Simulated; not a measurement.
# Could ZnPt exist in this structure?

Plane-wave DFT with scalar-relativistic PAW potentials. The crystal relaxes under PBE to P4/mmm with a = 2.877 Å, c = 3.525 Å, 14.59 Å³/atom. No spin polarisation.

```yaml
crystal:
  lattice:
    - [2.87732, 0.00000, 0.00000]
    - [0.00000, 2.87732, 0.00000]
    - [0.00000, 0.00000, 3.52532]
  atoms:
    - { symbol: Zn, position: [0.50000, 0.50000, 0.50000] }
    - { symbol: Pt, position: [0.00000, 0.00000, 0.00000] }
```

Q: Test it against the elements, against displacements at the zone centre and against strain.

A:
- Energy over the elements: -0.559 eV/atom (PBE, standard states in the same functional, gases uncorrected)
- Optical modes at Γ: all 3 real, 163 to 212 cm⁻¹ (LDA, no gap at this level, so no LO-TO term)
- Least eigenvalue of the elastic tensor: 64 GPa (LDA, smearing 0.15 eV on a cell relaxed with it; where the run has no gap this value hangs on mesh and smearing)

It passes all three tests. So it is a local minimum against everything tried and bound against the elements. Modes at other wave vectors, other structures and decomposition into other compounds weren't tested here. The modes and the tensor belong to cells relaxed at their own level (13.60 Å³/atom for the tensor), not to the cell shown; modes and shear constants soften as a cell grows, so the larger cell shown may fail a test that the smaller one passes.

Spin-orbit coupling is left out, which matters for the bands of heavy elements.

Time and hardware: 7 timed runs behind this took 1.3 s to 4.3 min of wall time each (median 10 s), on 1 to 4 threads of Arm Neoverse V1 or Arm Neoverse V2 (where recorded). For example: PBE cell relaxation (2 atoms), 31 s on one thread; LDA phonon run, 1.7 min on one thread; LDA elastic-constant run (2 atoms), 4.3 min on one thread. This isn't a like-for-like benchmark. Some hosts were shared with other jobs. The program was a development build.
